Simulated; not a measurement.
Debugging an all-electron equation of state of CdTe, space group F-43m (unnamed code through its Python package).

The cells in order, each with its output:

```python
import dft as az
from ase.eos import EquationOfState
from ase.units import GPa
import numpy as np

vectors0 = np.array([
    [0.0, 3.205, 3.205],
    [3.205, 0.0, 3.205],
    [3.205, 3.205, 0.0],
])
sites = [
    ('Cd', (0.0, 0.0, 0.0)),
    ('Te', (0.25, 0.25, 0.25)),
]
```

```python
def crystal_on(cell):
    crystal = az.Crystal(lattice=az.Lattice.of(cell))
    for symbol, position in sites:
        crystal = crystal.atom(symbol, position)
    return crystal

volumes, energies = [], []
for scale in np.linspace(0.94, 1.06, 5):
    cell = vectors0 * scale ** (1 / 3)
    model = crystal_on(cell)
    model = model.functional('pbesol')
    model = model.occupations('Fixed')
    model = model.kpoints(6, 6, 6)
    model = model.pseudopotentials('all_electron', lapw=True)
    data = model.run().report
    volumes.append(abs(np.linalg.det(cell)) / len(sites))
    energies.append(data['free_energy_ev'] / len(sites))
    print(f'{scale:.3f} {volumes[-1]:9.4f} A^3/atom {energies[-1]:16.5f} eV/atom  (estimated basis error {1000 * data["lapw_basis_errors"]["total_ev_per_atom"]:.2f} meV/atom)')
v0, e0, bulk = EquationOfState(volumes, energies, eos='birchmurnaghan').fit()
print(f'V0 = {v0:.4f} A^3/atom, B0 = {bulk / GPa:.1f} GPa')
```

    Traceback (most recent call last):
      File "<cell 2>", line 11, in <module>
        model = model.functional('pbesol')
                ^^^^^^^^^^^^^^^^
    AttributeError: 'Crystal' object has no attribute 'functional'

Why does it end like this?

The fault: settings are called on the crystal, without .calculation(). The correction:

```diff
--- before
+++ after
@@
     cell = vectors0 * scale ** (1 / 3)
-    model = crystal_on(cell)
+    model = crystal_on(cell).calculation()
     model = model.functional('pbesol')
```

Notebook, run cell by cell (the value of a cell's last expression is shown):

(earlier cells as before)

```python
def crystal_on(cell):
    crystal = az.Crystal(lattice=az.Lattice.of(cell))
    for symbol, position in sites:
        crystal = crystal.atom(symbol, position)
    return crystal

volumes, energies = [], []
for scale in np.linspace(0.94, 1.06, 5):
    cell = vectors0 * scale ** (1 / 3)
    model = crystal_on(cell).calculation()
    model = model.functional('pbesol')
    model = model.occupations('Fixed')
    model = model.kpoints(6, 6, 6)
    model = model.pseudopotentials('all_electron', lapw=True)
    data = model.run().report
    volumes.append(abs(np.linalg.det(cell)) / len(sites))
    energies.append(data['free_energy_ev'] / len(sites))
    print(f'{scale:.3f} {volumes[-1]:9.4f} A^3/atom {energies[-1]:16.5f} eV/atom  (estimated basis error {1000 * data["lapw_basis_errors"]["total_ev_per_atom"]:.2f} meV/atom)')
v0, e0, bulk = EquationOfState(volumes, energies, eos='birchmurnaghan').fit()
print(f'V0 = {v0:.4f} A^3/atom, B0 = {bulk / GPa:.1f} GPa')
```

    0.940   30.9465 A^3/atom    -168485.83997 eV/atom  (estimated basis error 0.11 meV/atom)
    0.970   31.9342 A^3/atom    -168485.86608 eV/atom  (estimated basis error 0.11 meV/atom)
    1.000   32.9218 A^3/atom    -168485.88137 eV/atom  (estimated basis error 0.11 meV/atom)
    1.030   33.9095 A^3/atom    -168485.88752 eV/atom  (estimated basis error 0.11 meV/atom)
    1.060   34.8972 A^3/atom    -168485.88593 eV/atom  (estimated basis error 0.11 meV/atom)
    V0 = 34.1754 A^3/atom, B0 = 41.9 GPa

All-electron totals depend on functional, relativistic treatment and basis; only differences at equal settings carry meaning. Of the deposited cell: the entry's cell lengths or inner coordinates differ somewhat from later room-temperature determinations. The starting cell is as deposited in a crystallographic database; the results hold for this polymorph, which needn't be the stable one. Run time: 70 s on 1 thread of Arm Neoverse V1, with other jobs on the host, peak memory 0.4 GiB.
